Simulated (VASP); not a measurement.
HfGeTe: single point with PBEsol

The system is HfGeTe.

```
Hf Te Ge
1.0
     3.87000    0.00000    0.00000
     0.00000    3.87000    0.00000
     0.00000    0.00000    8.50000
Hf Te Ge
2 2 2
Direct
  0.50000 0.00000 0.75900
  0.00000 0.50000 0.24100
  0.50000 0.00000 0.38000
  0.00000 0.50000 0.62000
  0.50000 0.50000 0.00000
  0.00000 0.00000 0.00000
```

```yaml
Program: VASP 6.6.1
Task: single point
Functional: PBEsol
Potentials_or_basis: VASP PAW PBE potentials, release 64 (Hf_sv_GW, Te_GW, Ge_d_GW)
Cutoff: 550 eV
k_mesh: 7 × 7 × 3
Occupations: gaussian, width 0.1 eV
Spin: no spin polarisation
```

```yaml
Pressure: -2.4 GPa
Largest_force: 0.675 eV/Å
Band_gap_on_the_k_mesh: none (metal or under the smearing width)
```

Forces in eV/Å, atoms in the order of the input:
```
Hf   0.000  0.000 -0.675
Hf   0.000  0.000  0.675
Te   0.000  0.000 -0.197
Te   0.000  0.000  0.197
Ge   0.000  0.000  0.000
Ge   0.000  0.000  0.000
```

Stress tensor (GPa, compression positive):
```
-2.82  0.00  0.00
 0.00 -2.82  0.00
 0.00  0.00 -1.51
```

Levels at points of the mesh, in eV from the Fermi level:
| k point | band 28 | band 29 | band 30 | band 31 | band 32 | band 33 | band 34 | band 35 | band 36 | band 37 |
| --- | --- | --- | --- | --- | --- | --- | --- | --- | --- | --- |
| (0.00, 0.00, 0.00) | -2.63 | -2.11 | -1.00 | -1.00 | -0.50 | 0.09 | 0.12 | 1.42 | 1.55 | 1.68 |

Run time: 97 s on 1 thread of Intel(R) Xeon(R) Platinum 8559C (Emerald Rapids), on a shared host, peak memory 0.32 GiB.

Caveat: the PAW data sets were made with another functional, which shifts forces and pressure a little. Spin-orbit coupling is left out, which matters for the levels of Hf, Te.
